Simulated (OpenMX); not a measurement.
# HfS2 under changes of volume

One of the cells (23.157 Å³/atom); the others are scaled copies at fixed shape and fractional positions:

```
Hf S
1.0
     3.63966    0.00000    0.00000
    -1.81983    3.15204    0.00000
     0.00000    0.00000    6.05556
Hf S
1 2
Cartesian
  0.0000 0.0000 0.0000
  0.0000 2.1014 1.4294
  1.8198 1.0507 4.6262
```

The cell is a database's computed one.

* Program: OpenMX 3.8.5
* Functional: LDA
* Potentials or basis: OpenMX 2013 LDA set, Hf7.0-s3p2d2f1, S7.0-s2p2d1f1, fixed grid of 36 × 36 × 72 points
* k mesh: 9 × 9 × 5
* Occupations: fermi-dirac, width 0.05 eV
* Spin: no spin polarisation

```csv
volume (Å³/atom),energy over the lowest point (meV/atom),gap on the mesh (eV),largest force (eV/Å)
21.768,4.08,1.00,0.704
22.231,0.00,1.02,0.418
22.694,2.25,1.04,0.151
23.157,10.18,1.06,0.098
23.620,23.29,1.07,0.329
24.084,?,?,?
24.547,62.81,1.09,0.744
```

Problem. What does the run at 24.084 Å³/atom give?

Solution. Energy over the lowest point 40.94 meV/atom; gap on the mesh 1.08 eV; largest force 0.544 eV/Å.

Worked out: A Birch-Murnaghan fit of order 3 (a polynomial in V^(-2/3)) to the other rows has its minimum at 22.29 Å³/atom with B0 = V·E''(V) = 104 GPa and B' = 4.2 at fixed shape and positions, which overstates the stiffness. It gives 40.99 meV/atom at 24.084 Å³/atom, against the run's 40.94. A straight line through the other rows of the gap, of slope 0.759 eV per unit of ln V, gives 1.08 eV, against the run's 1.08.

Energies are extrapolated to zero smearing.

Caveats: spin-orbit coupling is left out, which moves the levels of the heavy elements; an odd mesh through Γ misses points on the zone boundary, where band edges often lie; the basis of atomic orbitals isn't converged, which shifts pressures, moduli and gaps.

Cost: 7 timed runs behind this (LDA single point; inputs of 3 atoms) took 3.7 to 4.4 min of wall time each (median 4.2 min), on one thread of AMD EPYC 7571. Launch command: `openmx HfS2.dat -nt 1 > HfS2.std`. The hosts were shared with other jobs, which can slow a run.
